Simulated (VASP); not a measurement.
Crystal: CaMn2P2.

```
CELL_PARAMETERS angstrom
3.79455 0.00000 0.00000
-1.89728 3.28618 0.00000
0.00000 0.00000 6.78174
ATOMIC_POSITIONS crystal
Mn 0.66667 0.33333 0.38335
Mn 0.33333 0.66667 0.61665
Ca 0.00000 0.00000 0.00000
P 0.33333 0.66667 0.28199
P 0.66667 0.33333 0.71801
```

The cell is a database's computed one.

```yaml
Program: VASP 6.6.1
Task: relaxation of cell and atoms
Functional: PBE
Dispersion: D4
Potentials_or_basis: VASP PAW PBE potentials, release 64 (Mn_pv, Ca_sv, P)
Cutoff: 600 eV
k_mesh: 6 × 6 × 3
Occupations: fermi-dirac, width 0.05 eV
Spin: collinear spin, ferromagnetic start
Starting_moments: "[4.0, 4.0, 0.0, 0.0, 0.0] μB"
```

At the start: pressure -3.3 GPa; volume 16.91 Å³/atom.

Problem. How do energy, volume and symmetry change on relaxing?

Solution. Over 6 steps the energy falls by 6.1 meV/atom and the volume is 16.34 Å³/atom (-3.4 %); space group P-3m1 (No. 164, to 0.05 Å); moment 3.67 μB per cell.

The path:
| step | energy change (eV) | largest force (eV/Å) | pressure (GPa) | volume (Å³) |
| --- | --- | --- | --- | --- |
| 1 | 0.0000 | 0.0761 | -3.27 | 84.57 |
| 2 | -0.0190 | 0.2428 | 2.08 | 80.41 |
| 3 | -0.0290 | 0.1214 | -0.03 | 81.88 |
| 4 | -0.0300 | 0.0446 | 0.00 | 81.73 |
| 5 | -0.0301 | 0.0394 | 0.00 | 81.75 |
| 6 | -0.0303 | 0.0180 | 0.01 | 81.72 |

Final structure:
```yaml
crystal:
  lattice:
    - [3.74819, 0.00000, 0.00000]
    - [-1.87410, 3.24603, 0.00000]
    - [0.00000, 0.00000, 6.71673]
  atoms:
    - { symbol: Mn, position: [0.66667, 0.33333, 0.38352] }
    - { symbol: Mn, position: [0.33333, 0.66667, 0.61648] }
    - { symbol: Ca, position: [0.00000, 0.00000, 0.00000] }
    - { symbol: P, position: [0.33333, 0.66667, 0.28121] }
    - { symbol: P, position: [0.66667, 0.33333, 0.71879] }
```

Caveat: only a ferromagnetic start was run, and an antiferromagnetic order may lie lower in energy; pairwise dispersion overbinds metals, which lowers pressure and volume.

Run time: the PBE+D4 cell relaxation behind this (5 atoms in its input) needed 6 min of wall time on one MPI rank of AMD EPYC 9R45 (Zen 5). Command: `mpirun -np 1 vasp_std > vasp.out`. The host was shared, so the time is rough.
